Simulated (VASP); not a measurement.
## Ca2NCl under changes of volume

One of the cells (19.429 Å³/atom); the others are scaled copies at fixed shape and fractional positions:

```
CELL_PARAMETERS angstrom
1.84103 1.06292 6.61899
-1.84103 1.06292 6.61899
0.00000 -2.12584 6.61899
ATOMIC_POSITIONS crystal
Ca 0.22887 0.22887 0.22887
Ca 0.77113 0.77113 0.77113
Cl 0.00000 0.00000 0.00000
N 0.50000 0.50000 0.50000
```

The cell comes from a database or a generator and needn't be the stable form of this composition.

* Program: VASP 6.6.1
* Functional: PBE
* Potentials or basis: VASP PAW PBE potentials, release 64 (Ca_sv, Cl, N)
* Cutoff: 520 eV
* k mesh: 9 × 9 × 9
* Occupations: fermi-dirac, width 0.05 eV
* Spin: no spin polarisation

```csv
volume (Å³/atom),energy over the lowest point (meV/atom),pressure (GPa),gap on the mesh (eV),largest force (eV/Å)
17.905,25.46,5.9,2.35,0.273
18.286,13.38,4.1,2.36,0.165
18.667,5.38,2.5,2.37,0.065
19.429,0.00,-0.3,2.39,0.115
19.810,1.94,-1.5,2.39,0.196
20.191,?,?,?,?
```

Question: What does the run at 20.191 Å³/atom give?

Answer: Energy over the lowest point 6.55 meV/atom; pressure -2.5 GPa; gap on the mesh 2.39 eV; largest force 0.271 eV/Å.

Worked out: A Birch-Murnaghan fit of order 3 (a polynomial in V^(-2/3)) to the other rows has its minimum at 19.37 Å³/atom with B0 = V·E''(V) = 65 GPa and B' = 4.3 at fixed shape and positions, which overstates the stiffness. It gives 6.56 meV/atom at 20.191 Å³/atom, against the run's 6.55, and -dE/dV = -2.5 GPa, against -2.5. A straight line through the other rows of the gap, of slope 0.421 eV per unit of ln V (its deformation potential), extrapolates to 2.40 eV, against the run's 2.39.

Energies are extrapolated to zero smearing.

Caveats: an odd mesh through Γ misses points on the zone boundary, where band edges often lie.

Time and hardware: 6 timed runs behind this (PBE equation of state; inputs of 4 atoms) took 6.2 to 9.2 min of wall time each (median 7.1 min), on one MPI rank of AMD EPYC 9R45 (Zen 5). Launch command: `mpirun -np 1 vasp_std > vasp.out`. The hosts were shared with other jobs, which can slow a run.
